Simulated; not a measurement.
## BN with Fe replacing B: what each run costs

BN with Fe replacing B, cell charge -1. Cell: 54 atoms, space group F-43m, a = 7.669 Å, b = 7.669 Å, c = 7.669 Å, α = 60.00°, β = 60.00°, γ = 60.00°.

All runs are DFT with the program on 1 thread of Arm Neoverse V2 (aarch64; 8 cores open to the job, memory cap 3.0 GiB, no GPU), a shared host.

Q: Rank the runs by wall time, shortest first.
A. relaxation of the ions, PBE, collinear spin, 420 eV, 3×3×3 k-points, smearing 0.01 eV
B. single point, PBE, collinear spin, 420 eV, 3×3×3 k-points, smearing 0.01 eV
C. single point at relaxed positions, PBE+U, collinear spin, 420 eV, 3×3×3 k-points, smearing 0.01 eV

A: B (2.1 min, 0.93 GiB), A (6.2 min, 1.2 GiB), C (18 min, 2.1 GiB).
